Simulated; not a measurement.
**Ru on a mismatched substrate**

These are results of DFT r2SCAN, scalar-relativistic, plane waves, PAW, not measurements. (500 eV cutoff, 24×24×12 k-mesh, Gaussian smearing of 0.10 eV, no spin polarisation)

Reference structure (relaxed):

```xyz
2
Lattice="2.7025 0.0000 0.0000 -1.3512 2.3404 0.0000 0.0000 0.0000 4.2658" Properties=species:S:1:pos:R:3 pbc="T T T"
Ru    0.0000    1.5603    1.0665
Ru    1.3512    0.7801    3.1994
```

The a-b plane is strained alike in both directions, as on a substrate, while c and the atoms relax within the symmetry that the strain leaves. Stress is positive in compression; energies are free energies at the smearing used, per atom. In a metal the modulus and the response of c depend on the k mesh and the smearing, and in simple metals such as Al they can be off by tens of per cent.

| strain (%) | c (Å) | σ in plane (GPa) | ΔE (meV/atom) |
| --- | --- | --- | --- |
| -3.0 | 4.3364 | 25.47 | 61.50 |
| -2.0 | 4.3111 | 16.20 | 26.98 |
| -1.0 | 4.2863 | 7.93 | 6.94 |
| +0.0 | 4.2658 | 0.34 | 0.00 |
| +1.0 | 4.2384 | -6.10 | 4.80 |
| +2.0 | 4.2151 | -11.96 | 20.20 |
| +3.0 | 4.1922 | -17.13 | 45.04 |

Problem. Get the biaxial modulus twice, from the stresses and from the energies of the innermost pair.

Solution. From stress: M = −Δσ/Δε = (7.93 − (-6.10)) / 0.020 = 701 GPa. Two in-plane directions each store σε/2, so the energy density is Mε²: M = (mean ΔE)/(V ε²) = 5.87 meV / (13.490 Å³ × 0.010²) × 0.16022 GPa Å³/meV = 698 GPa. The two agree.

Problem. How well does Mε², with M from the stresses, predict the outermost points?

Solution. 53.1 meV predicted against 61.5 computed at -3.0 %; 53.1 meV predicted against 45.0 computed at +3.0 %. Compression costs more than stretching, the usual sign of bonds that stiffen as they shorten.

Problem. How does c respond, and up to what thickness can a film with 1 % or 2 % misfit stay coherent on a thick substrate?

Solution. c answers with ε_c = −0.56 ε. In an isotropic solid that ratio is 2ν/(1 − ν), so ν = r/(2 + r) = 0.22. A film of thickness h stores Mε²h per area, 70.1 mJ/m² per nm at 1 %. The Matthews–Blakeslee balance for pure edge misfit dislocations, h = b/(8πf(1 + ν)) × (ln(h/b) + 1), with b taken as the in-plane vector a = 2.70 Å, solved by iteration, gives 3.0 nm at f = 1 % and 1.0 nm at 2 %. This is an isotropic estimate in which the moduli cancel; the real Burgers vector, glide system, anisotropy and slow kinetics can shift it by a factor of a few, mostly upward.

Wall times with 2 atoms in the input, where recorded: r2SCAN single point, 11 s; r2SCAN cell relaxation (6 runs), 40 to 52 s each. They ran on one thread of Intel Xeon 6975P-C (Granite Rapids). Launch command: `dft run input.yaml --threads 1 --pin off --max-ram 2560MiB --backend cpu --events-out ev --progress --plain --runs-dir out`. Each time covers all that its run computed. The hosts were shared, and the program was a development build.
